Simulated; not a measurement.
A first try at an all-electron equation of state of Tc, space group P6_3/mmc, using the Python package of the program (0.2.0).

`eos_lapw_tc.py`
```python
'''All-electron equation of state of Tc.'''

import dft as az
from ase.eos import EquationOfState
from ase.units import GPa
import numpy as np

VECTORS = np.array([
    [2.74, 0.0, 0.0],
    [-1.37, 2.37291, 0.0],
    [0.0, 0.0, 4.398],
])
SITES = [
    ('Tc', (1 / 3, 2 / 3, 0.25)),
    ('Tc', (2 / 3, 1 / 3, 0.75)),
]


def make_crystal(cell):
    crystal = az.Crystal(lattice=az.Lattice(cell))
    for symbol, position in SITES:
        crystal = crystal.atom(symbol, position)
    return crystal


def main() -> None:
    volumes, energies = [], []
    for scale in np.linspace(0.94, 1.06, 5):
        cell = VECTORS * scale ** (1 / 3)
        setup = (
            make_crystal(cell).calculation()
            .functional('PBE')
            .occupations('fermi_dirac', width=0.1)
            .scf(tolerance=1e-09)
            .kpoints(12, 12, 7)
            .pseudopotentials('all_electron', lapw=True)
        )
        report = setup.run(threads=1).report
        volumes.append(abs(np.linalg.det(cell)) / len(SITES))
        energies.append(report['free_energy_ev'] / len(SITES))
        print(f'{scale:.3f} {volumes[-1]:9.4f} A^3/atom {energies[-1]:16.5f} eV/atom  (estimated basis error {1000 * report["lapw_basis_errors"]["total_ev_per_atom"]:.2f} meV/atom)')
    v0, e0, bulk = EquationOfState(volumes, energies, eos='birchmurnaghan').fit()
    print(f'V0 = {v0:.4f} A^3/atom, B0 = {bulk / GPa:.1f} GPa')


if __name__ == '__main__':
    main()
```

`python eos_lapw_tc.py` gives:
```text
Traceback (most recent call last):
  File "eos_lapw_tc.py", line 47, in <module>
    main()
    ~~~~^^
  File "eos_lapw_tc.py", line 31, in main
    make_crystal(cell).calculation()
    ~~~~~~~~~~~~^^^^^^
  File "eos_lapw_tc.py", line 20, in make_crystal
    crystal = az.Crystal(lattice=az.Lattice(cell))
                                 ~~~~~~~~~~^^^^^^
TypeError: Lattice.__init__() takes 1 positional argument but 2 were given
```

Find the fault and give the corrected script.

The fault: a lattice is made by Lattice.of, not by the class itself. The correction:

```diff
--- before
+++ after
@@ -19,3 +19,3 @@
 def make_crystal(cell):
-    crystal = az.Crystal(lattice=az.Lattice(cell))
+    crystal = az.Crystal(lattice=az.Lattice.of(cell))
     for symbol, position in SITES:
```

After the fix:

```console
$ python eos_lapw_tc.py
0.940   13.4396 A^3/atom    -116626.29922 eV/atom  (estimated basis error 0.05 meV/atom)
0.970   13.8685 A^3/atom    -116626.35053 eV/atom  (estimated basis error 0.05 meV/atom)
1.000   14.2974 A^3/atom    -116626.37231 eV/atom  (estimated basis error 0.05 meV/atom)
1.030   14.7263 A^3/atom    -116626.36899 eV/atom  (estimated basis error 0.05 meV/atom)
1.060   15.1552 A^3/atom    -116626.34435 eV/atom  (estimated basis error 0.05 meV/atom)
V0 = 14.4483 A^3/atom, B0 = 297.5 GPa
```

Reading the output:
- All-electron totals depend on functional, relativistic treatment and basis; only differences at equal settings carry meaning.
- Shape and fractional positions are held along the curve, so the bulk modulus is an upper value where they are free to relax.
- For a metal this k-point mesh is coarse: on a finer one energies can move by several to tens of meV an atom and pressures by half a GPa or more, differences at one mesh by less.
- The whole script took 110 s on 1 thread of Arm Neoverse V2, on a shared host, peak memory 0.55 GiB.
